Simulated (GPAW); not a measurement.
# FeSi2 (Linzhiite) (P4/mmm) in GPAW: single point with RPBE

Aim: the single point of FeSi2 (Linzhiite) with RPBE.

All numbers are computed with GPAW 26.7.0; they aren't measurements. Logs are shortened: lines on timing, memory, paths and dates and some standing lists are left out, and cuts for length are marked. The log counts tension as positive stress, the text compression.

### 1 The structure

The structure is tetragonal, space group P4/mmm (No. 123). The conventional cell has a = 2.684 Å, b = 2.684 Å, c = 5.128 Å, α = 90.00°, β = 90.00°, γ = 90.00°. Fe (site symmetry 4/mmm) has 8 Si at 2.35 Å and 4 Fe at 2.68 Å as nearest neighbours. Si (site symmetry 4mm) is surrounded by 4 Fe at 2.35 Å and 5 Si at 2.36 to 2.68 Å.

### 2 Single point, RPBE, collinear spin, ferromagnetic start

run.py

```python
from ase.dft.bandgap import bandgap
from ase.io import write
from ase.spacegroup import crystal
from ase.units import GPa
from gpaw import GPAW, PW

# Fe 1a
# Si 2h
atoms = crystal(['Fe', 'Si'],
                basis=[[0.0, 0.0, 0.0],
                       [0.5, 0.5, 0.73]],
                spacegroup=123, setting=1,  # P4/mmm
                cellpar=[2.684, 2.684, 5.128, 90.0, 90.0, 90.0],
                primitive_cell=True)
atoms.set_initial_magnetic_moments([4.0, 0.0, 0.0])

calc = GPAW(mode=PW(400),
            xc='RPBE',
            kpts={'size': (8, 8, 4), 'gamma': True},
            occupations={'name': 'fermi-dirac', 'width': 0.05},
            nbands=19,
            maxiter=120,
            txt='gpaw.txt')
atoms.calc = calc
energy = atoms.get_potential_energy()
forces = atoms.get_forces()
stress = atoms.get_stress()
calc.write('gs.gpw')
write('result.traj', atoms)
print(f'Energy: {energy:.6f} eV')
print('Forces (eV/A):')
print(forces.round(4))
print('Stress (GPa):', (stress / GPa).round(3))
print('Moments:', calc.get_magnetic_moments().round(3))
print('Fermi level:', round(calc.get_fermi_level(), 4), 'eV')
print(f'Gap: {bandgap(calc)[0]:.4f} eV, direct: {bandgap(calc, direct=True)[0]:.4f} eV')
```

Potentials or basis: the program's PAW data sets (release 1.2.1) made for this functional, pw.

Run with:

```console
> OMP_NUM_THREADS=1 python run.py
```

gpaw.txt:

```text
__  _  _
 | _ |_)|_||  |
 |__||  | ||/\| - 26.7.0

Input parameters:
  mode=PW(ecut=400.0),
  kpts=MonkhorstPack(size=(8, 8, 4), gamma=True),
  maxiter=120,
  nbands=19,
  occupations=Occupations(name='fermi-dirac', width=0.05),
  xc=XC(name='RPBE')

Diagonalizing LCAO Hamiltonian
Converting LCAO to pw mode
   .------.
  /|      |
 * |      |
 | | Si   |
 | |      |
 | | Si   |
 | .------.
 |/      /
 Fe-----*

Atoms  # Å, Bohr magnetons
|   | symbol |        x |        y |        z |    initial magnetic moments |
|---|--------|----------|----------|----------|-----------------------------|
| 0 |     Fe | 0.000000 | 0.000000 | 0.000000 | ( 0.0000,  0.0000,  4.0000) |
| 1 |     Si | 1.342000 | 1.342000 | 3.743440 | ( 0.0000,  0.0000,  0.0000) |
| 2 |     Si | 1.342000 | 1.342000 | 1.384560 | ( 0.0000,  0.0000,  0.0000) |

Unit cell  # Å
| periodic |        x |        y |        z |  lengths |    angles |
|----------|----------|----------|----------|----------|-----------|
|      yes | 2.684000 | 0.000000 | 0.000000 | 2.684000 | 90.000000 |
|      yes | 0.000000 | 2.684000 | 0.000000 | 2.684000 | 90.000000 |
|      yes | 0.000000 | 0.000000 | 5.128000 | 5.128000 | 90.000000 |

Number of symmetries: 16
Symmetry operations  # r_c * U_cc + t_c -> r_c
|    | kind |            matrix            |
|----|------|------------------------------|
|  0 |  E   |  1, 0, 0,  0, 1, 0,  0, 0, 1 |
|  1 |  σ   |  1, 0, 0,  0, 1, 0,  0, 0,-1 |
|  2 |  σ   |  1, 0, 0,  0,-1, 0,  0, 0, 1 |
|  3 |  C2  |  1, 0, 0,  0,-1, 0,  0, 0,-1 |
|  4 |  σ   |  0, 1, 0,  1, 0, 0,  0, 0, 1 |
|  5 |  C2  |  0, 1, 0,  1, 0, 0,  0, 0,-1 |
|  6 |  C4  |  0, 1, 0, -1, 0, 0,  0, 0, 1 |
|  7 |  S4  |  0, 1, 0, -1, 0, 0,  0, 0,-1 |
|  8 |  C4  |  0,-1, 0,  1, 0, 0,  0, 0, 1 |
|  9 |  S4  |  0,-1, 0,  1, 0, 0,  0, 0,-1 |
| 10 |  σ   |  0,-1, 0, -1, 0, 0,  0, 0, 1 |
| 11 |  C2  |  0,-1, 0, -1, 0, 0,  0, 0,-1 |
| 12 |  σ   | -1, 0, 0,  0, 1, 0,  0, 0, 1 |
| 13 |  C2  | -1, 0, 0,  0, 1, 0,  0, 0,-1 |
| 14 |  C2  | -1, 0, 0,  0,-1, 0,  0, 0, 1 |
| 15 |  i   | -1, 0, 0,  0,-1, 0,  0, 0,-1 |

BZ-sampling:
  Number of BZ points: 256
  Number of IBZ points: 45

  Monkhorst-Pack size: [8, 8, 4]
  Monkhorst-Pack shift: [0.0625, 0.0625, 0.125]

K-points  # in reciprocal-cell coordinates
|     |                                coordinates |     weight |
|-----|--------------------------------------------|------------|
|   0 | (  0.00000000,   0.00000000,   0.00000000) | 0.00390625 |
|   1 | (  0.00000000,   0.00000000,   0.25000000) | 0.00781250 |
|   2 | (  0.00000000,   0.00000000,   0.50000000) | 0.00390625 |
|   3 | (  0.12500000,   0.00000000,   0.00000000) | 0.01562500 |
|   4 | (  0.12500000,   0.00000000,   0.25000000) | 0.03125000 |
|   5 | (  0.12500000,   0.00000000,   0.50000000) | 0.01562500 |
|   6 | (  0.12500000,   0.12500000,   0.00000000) | 0.01562500 |
|   7 | (  0.12500000,   0.12500000,   0.25000000) | 0.03125000 |
|   8 | (  0.12500000,   0.12500000,   0.50000000) | 0.01562500 |
|   9 | (  0.25000000,   0.00000000,   0.00000000) | 0.01562500 |
| ... |                                            |            |
|  44 | (  0.50000000,   0.50000000,   0.50000000) | 0.00390625 |

Plane wave coefficients: 687
Cutoff: 400.0 eV

Spin-components: 2 (collinear spins)
Bands:           19
Projectors:      16
Spin-degeneracy: 1
Datatype:        complex128

Parallelization:
  kpt:    1
  domain: 1
  band:   1

Density:
  Valence electrons: 16.0
  Components: 2
  Grid points: [14 14 24]
  Charge: 0.0  # |e|

Potential:
  Grid points: [14 14 24]

species:
  Fe:
    name:    Iron
    Z:       26.0
    valence: 8
    core:    18
    charge:  0.0  # [|e|]
    compensation charges:
      type: gauss
      rc: 0.33  # [Å]
      lmax: 2
    cutoffs:
      filter: 2.06  # [Å]
      core: 2.67  # [Å]
    projectors
    | kind |    occ | energy [eV] | rcut [Å] |
    |------|--------|-------------|----------|
    |   4s |  2.000 |      -5.218 |    1.164 |
    |   4p |  0.000 |      -1.321 |    1.058 |
    |   3d |  6.000 |      -7.447 |    1.058 |
    |    s |        |      21.993 |    1.164 |
    |    p |        |      25.890 |    1.058 |
    |    d |        |      19.764 |    1.058 |

    Using partial waves for Fe as LCAO basis

  Si:
    name:    Silicon
    Z:       14.0
    valence: 4
    core:    10
    charge:  0.0  # [|e|]
    compensation charges:
      type: gauss
      rc: 0.33  # [Å]
      lmax: 2
    cutoffs:
      filter: 1.86  # [Å]
      core: 2.06  # [Å]
    projectors
    | kind |    occ | energy [eV] | rcut [Å] |
    |------|--------|-------------|----------|
    |   3s |  2.000 |     -10.793 |    1.058 |
    |   3p |  2.000 |      -4.075 |    1.058 |
    |    s |        |      16.418 |    1.058 |
    |    p |        |      23.136 |    1.058 |
    |    d |        |       0.000 |    1.058 |

    Using partial waves for Si as LCAO basis

Reference energy: -50404.192275  # eV

eigensolver:
  PPCG
  Converge bands: occupied
  niter=2

density mixing:
  MSR1-Mixer
  Pratt-step length: 0.05
  Maximum mixing coefficient: 0.75
  Old densities: 10
  SVD Regularization: 0.005
  Good broyden scale: 1.0
  Trust region scale: 1.0
  Backstep threshold: 4.0
  History deletion threshold: 6.0
  Fourier metric: weight=20.0, sigma=0.015

occupation numbers:
  Fermi-Dirac:
    width: 0.0500  # eV

poisson solver:
  ecut: 3200.0  # eV

xc functional:
  name: RPBE with 2 nearest neighbor stencil

convergence criteria:
- Maximum [total energy] change in last 3 cyles: 0.0005 eV / valence electron
- Maximum integral of absolute [dens]ity change: 0.0001 electrons / valence electron
- Maximum integral of absolute [eigenst]ate change: 4e-08 eV^2 / valence electron
maximum number of iterations: 120

SCF iterations
|iter     | |      energy | eigst |  dens |  magmom |
|---------|-|-------------|-------|-------|---------|
|iter:   1| |  -18.398223 | +0.50 |       |  +4.0098|
|iter:   2| |  -18.163971 | -1.67 | -0.54 |  +3.8768|
|iter:   3| |  -18.683150 | -2.13 | -0.61 |  +2.9959|
|iter:   4| |  -19.048340 | -2.11 | -0.74 |  +1.7352|
|iter:   5| |  -19.353353 | -2.23 | -1.10 |  +0.5734|
|iter:   6| |  -19.415997 | -3.17 | -1.26 |  +0.2091|
|iter:   7| |  -19.453901 | -3.07 | -1.41 |  +0.1480|
|iter:   8| |  -19.460022 | -3.80 | -1.85 |  +0.1503|
|iter:   9| |  -19.461714c| -4.15 | -2.24 |  +0.1371|
|iter:  10| |  -19.461873c| -5.19 | -2.88 |  +0.1217|
|iter:  11| |  -19.461844c| -4.89 | -3.09 |  +0.0974|
|iter:  12| |  -19.461802c| -6.01 | -3.41 |  +0.0878|
|iter:  13| |  -19.461726c| -6.04 | -3.74 |  +0.0800|
|iter:  14| |  -19.461706c| -7.02 | -3.86 |  +0.0763|
|iter:  15| |  -19.461700c| -8.03c| -4.73c|  +0.0757|

Converged in 15 steps
Energy contributions relative to reference atoms: (reference = -50404.192275)

Energy contributions:
  Kinetic:          21.387063
  Coulomb:         -15.356082
  Zero:              0.320628
  External:          0.000000
  Xc:              -25.808383
  Entropy:          -0.009851
  Spinorbit:         0.000000
  ----------------------------
  Free energy:     -19.466626
  Extrapolated:    -19.461700

dipole moment: (-6.529043, -6.529043, -12.474266)  # |e|*Ang

Total magnetic moment: (0.000000, 0.000000, 0.075730)

Local magnetic moments
|        x |        y |         z |
|----------|----------|-----------|
| 0.000000 | 0.000000 |  0.081296 |  # Fe   0
| 0.000000 | 0.000000 | -0.001877 |  # Si   1
| 0.000000 | 0.000000 | -0.001877 |  # Si   2

Fermi level: 10.854
Eigenvalues  # (at kpt = [0.000, 0.000, 0.000])
| band index |      eig [eV] | occ [0-1] |      eig [eV] | occ [0-1] |
|------------|---------------|-----------|---------------|-----------|
|          0 |        -3.141 |     1.000 |        -3.142 |     1.000 |
|          1 |         1.613 |     1.000 |         1.607 |     1.000 |
|          2 |         2.861 |     1.000 |         2.870 |     1.000 |
|          3 |         7.234 |     1.000 |         7.368 |     1.000 |
|          4 |         9.195 |     1.000 |         9.265 |     1.000 |
|          5 |         9.348 |     1.000 |         9.396 |     1.000 |
[... 8 lines left out ...]
|         14 |        20.527 |     0.000 |        20.532 |     0.000 |
|         15 |        20.527 |     0.000 |        20.532 |     0.000 |
|        ... |               |           |               |           |
|         18 |        24.990 |     0.000 |        24.995 |     0.000 |

No gap
No difference between direct/indirect transitions

Forces  # eV/Ang
|       x |       y |        z |
|---------|---------|----------|
| 0.00000 | 0.00000 |  0.00000 |  # Fe   0
| 0.00000 | 0.00000 | -0.74882 |  # Si   1
| 0.00000 | 0.00000 |  0.74882 |  # Si   2

Stress tensor  # eV/Ang^3
|         x |         y |         z |
|-----------|-----------|-----------|
| -0.048333 |  0.000000 |  0.000000 |
|  0.000000 | -0.048333 |  0.000000 |
|  0.000000 |  0.000000 | -0.038377 |

# Writing to gs.gpw (mode='')
```

It took 46 s on 1 thread of Intel Xeon Platinum 8259CL at 2.50GHz (Skylake/Cascade Lake), shared host; peak memory 0.16 GiB.

These settings aren't checked as converged: the numbers below hold their error.

What came out:

```
Free energy            : -19.4666 eV
Pressure               : 7.2 GPa
Largest force          : 0.749 eV/Å
Band gap on the k mesh : none (metal or under the smearing width)
Net moment             : 0.08 μB per cell
Site moments           : Fe +0.08; Si -0.00 μB
```

Caveat: the cutoff is short for stress and forces, so pressures can be off by a GPa or more; the moment fell far below its start of 4 μB, so a state of higher moment may lie lower in energy.
